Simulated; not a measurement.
## SiO₂: pressure against volume per atom

All results are calculated. Periodic Kohn-Sham DFT of a crystal at fixed atoms; pressure and stress are positive in compression; the energy is the free energy less that of spherical unpolarised free atoms; site moments are those in the method's own spheres, positive along +z.

Cell of the first row (space group I-42d, No. 122):
```
CELL_PARAMETERS angstrom
-2.32560 2.32560 3.66760
2.32560 -2.32560 3.66760
2.32560 2.32560 -3.66760
ATOMIC_POSITIONS crystal
Si 0.00000 0.00000 0.00000
Si 0.75000 0.25000 0.50000
O 0.99838 0.62500 0.87338
O 0.37500 0.24838 0.37338
O 0.75162 0.12500 0.12662
O 0.87500 0.00162 0.62662
```

Settings of every row: method all-electron PAW; functional PBE; relativity scalar; k mesh 7x7x7; filling fermi-dirac; smearing width 0.03 eV; nucleus gaussian.

Atom start moment: 0 on all atoms.

| row | volume per atom (Å³) | pressure (GPa) |
| --- | --- | --- |
| 1 | 13.224 | 15.747 |
| 2 | 13.505 | 11.252 |
| 3 | 13.786 | 7.188 |
| 4 | 13.927 | 5.303 |
| 5 | 14.068 | 3.512 |
| 6 | 14.208 | 1.808 |
| 7 | 14.349 | ? |
| 8 | 14.63 | -2.818 |
| 9 | 14.912 | -5.534 |

Question: what pressure should row 7 give?

Worked fit of pressure. Take u = (V_r/V)^(2/3) − 1 with V_r = 13.997 Å³ an atom, which is twice the finite (Eulerian) strain; such expansions in the strain, on which the Birch-Murnaghan equation of state is built, carry the rest volume and the bulk modulus. The shown rows have u = 0.0386, 0.02414, 0.01018, 0.00335, -0.00337, -0.00993, -0.02906, -0.04134. Least squares give pressure = 4.3991 + 267.936 × u + 671.13 × u² GPa; a straight line predicts inner rows, each left out in turn, worse (root mean square 0.35 against 0.0074 GPa). The rows lie off it by 0.006, -0.006, -0.008, -0.001, 0.008, 0.003, 0.002, -0.004 (root mean square 0.0054 GPa). The pressure vanishes at u = -0.0172, or V = 14.37 Å³ an atom, and there the bulk modulus at fixed shape and fractions is B = −V dP/dV = (2/3)(1 + u) dP/du = 160 GPa. Letting shape and atoms relax would as a rule lower it, by much in layered, chain or molecular crystals. The withheld row has u = -0.01642, so the fit gives 4.3991 + 267.936 × (-0.01642) + 671.13 × (-0.01642)² = 0.181 GPa.

The calculation gave 0.187 GPa. The fit lies 0.006 GPa (3.2 % of the value, 0.028 % of the column's range) below it; its largest miss of a shown row is 0.008 GPa.

Cost: 9 timed runs behind this (inputs of 6 atoms) needed 19 to 65 s of wall time each (median 23 s), on 2 threads of Arm Neoverse V1 or Intel Xeon Platinum 8223CL (Skylake/Cascade Lake). Launch command: `dft run input.yaml --threads 2 --pin off --max-ram 6144MiB --backend cpu --events-out ev --progress --plain --runs-dir out`. The hosts were shared, and the program was a development build.
